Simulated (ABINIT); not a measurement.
Runs of ABINIT 10.8.3 (patched build) on NbB2. The structure is hexagonal, space group P6/mmm (No. 191). Conventional cell: a = 3.086 Å, b = 3.086 Å, c = 3.306 Å, α = 90.00°, β = 90.00°, γ = 120.00°. Nb (site symmetry 6/mmm) is surrounded by 12 B at 2.43 Å. B (site symmetry -6m2) has 3 B at 1.78 Å as nearest neighbours. 

| task | level | potentials or basis | k mesh | cutoff (eV) | fine-grid cutoff | mesh quality | gap on the mesh (eV) | pressure (GPa) |
| --- | --- | --- | --- | --- | --- | --- | --- | --- |
| single point | r2SCAN | unnamed-code NC r2SCAN | 10 × 10 × 8 | 1415 | - | not flagged | none | - |
| band structure | LDA | PseudoDojo NC SR LDA v0.4 stringent | 10 × 10 × 8 | 1116 | - | not flagged | none | -4.8 |
| band structure | LDA | JTH PAW LDA v2.0 | 10 × 10 × 8 | 408 | 816.342 eV | not flagged | none | - |
| single point | LDA | JTH PAW LDA v2.0 | 4 × 4 × 3 | 408 | 816.342 eV | coarse | none | - |
| single point | LDA | JTH PAW LDA v2.0 | 8 × 8 × 6 | 408 | 816.342 eV | not flagged | none | - |
| single point | LDA | JTH PAW LDA v2.0 | 13 × 13 × 10 | 408 | 816.342 eV | not flagged | none | - |
| single point | PBEsol | PseudoDojo NC SR PBEsol v0.4.1 standard | 10 × 10 × 8 | 1116 | - | not flagged | none | (a) |

Alike in all rows: no spin polarisation; cell as given; smearing fermi-dirac 0.05 eV.

Fill in the values left out.

(a) 1.0.

Caveats: some runs use coarse meshes.

A k mesh can miss the band edges, and the runs leave out spin-orbit coupling on Nb.

A gap of «none» marks a metal or a gap under the smearing width.

Not every run made on this cell is shown here.

Wall-clock times with 3 atoms in the input: LDA single point (3 runs), 3.2 to 23 s each on one thread; PBEsol single point, 54 s on one thread; LDA band structure (2 runs), 25 s to 2.1 min each on one thread; r2SCAN single point, 3.8 min on 4 MPI ranks. They ran on various Arm Neoverse and Intel Xeon processors. Launch command of the longest: `mpirun --bind-to none -np 4 abinit run.abi > log 2>&1`. Each time covers all that its run computed. The hosts were shared with other jobs.
